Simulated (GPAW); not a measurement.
Set up this calculation in GPAW 26.7.0, as an ASE script.

* Task: dielectric tensor
* Functional: PBE
* Potentials or basis: GPAW PAW data sets (gpaw-data 1.2.1)
* Cutoff: 550 eV
* Basis: pw
* k mesh: 6 × 6 × 5
* Occupations: fermi-dirac, width 0.001 eV
* Spin: no spin polarisation
* Response ecut: 80 eV
* Kernel: Bootstrap
* Maxiter: 150
* Response k mesh: 9 × 9 × 8
* Response bands: 60
* Kernels: ["Bootstrap"]
* Coarser k mesh: 9 × 9 × 8

The structure of PbO (Litharge) lies in POSCAR:

```
PbO
1.0
    3.9900000000      0.0000000000      0.0000000000
    0.0000000000      3.9900000000      0.0000000000
    0.0000000000      0.0000000000      5.0100000000
Pb O
2 2
Direct
    0.5000000000      0.0000000000      0.7600000000
    0.0000000000      0.5000000000      0.2400000000
    0.5000000000      0.5000000000      0.0000000000
    0.0000000000      0.0000000000      0.0000000000
```

One way to write it, as run:

run.py

```python
import numpy as np
from ase.dft.bandgap import bandgap
from ase.io import read, write
from gpaw import GPAW, PW
from gpaw.response.df import DielectricFunction

atoms = read('POSCAR')

calc = GPAW(mode=PW(550),
            xc='PBE',
            kpts={'size': (6, 6, 5), 'gamma': True},
            occupations={'name': 'fermi-dirac', 'width': 0.001},
            nbands=33,
            convergence={'density': 1e-06},
            maxiter=150,
            txt='gpaw.txt')
atoms.calc = calc
energy = atoms.get_potential_energy()
calc.write('gs.gpw')
write('result.traj', atoms)
print(f'Energy: {energy:.6f} eV')
print('Fermi level:', round(calc.get_fermi_level(), 4), 'eV')
print(f'Gap: {bandgap(calc)[0]:.4f} eV, direct: {bandgap(calc, direct=True)[0]:.4f} eV')

for size in [(9, 9, 8)]:
    name = 'x'.join(str(n) for n in size)
    dense = calc.fixed_density(kpts={'size': size, 'gamma': True},
                               nbands=66, convergence={'bands': 60, 'eigenstates': 1e-7},
                               update_fermi_level=True, txt=f'dense-{name}.txt')
    dense.write(f'{name}.gpw', mode='all')
    df = DielectricFunction(f'{name}.gpw', frequencies=np.array([0.0]), hilbert=False, eta=0.001,
                            ecut=80, nbands=60, intraband=False, txt=f'df-{name}.txt')
    for xc in ['Bootstrap']:
        for direction in ['x', 'y', 'z', [0, 1, 1], [1, 0, 1], [1, 1, 0]]:
            e0, e = df.get_macroscopic_dielectric_constant(xc=xc, direction=direction)
            print(f'{name} {xc} {direction}: {e0:.4f} without, {e:.4f} with local fields')
```

Potentials or basis: GPAW PAW data sets (gpaw-data 1.2.1), pw.

Launch:

```bash
$ OMP_NUM_THREADS=1 python run.py
```

It gave:

```yaml
Band_gap_on_the_k_mesh: 1.12 eV, indirect (least direct gap 2.13 eV)
Electronic_dielectric_tensor_diagonal: 7.23, 7.23, 6.69
```

Caveat: the long-wavelength limit can be off by a per cent or two; spin-orbit coupling is left out, which as a rule narrows the gap of such compounds by several tenths of an eV; an odd mesh through Γ misses points on the zone boundary, where band edges often lie.

Wall time 7.1 min on 1 thread of Intel(R) Xeon(R) Platinum 8375C CPU @ 2.90GHz (Ice Lake), with other jobs on the host, peak memory 0.6 GiB.
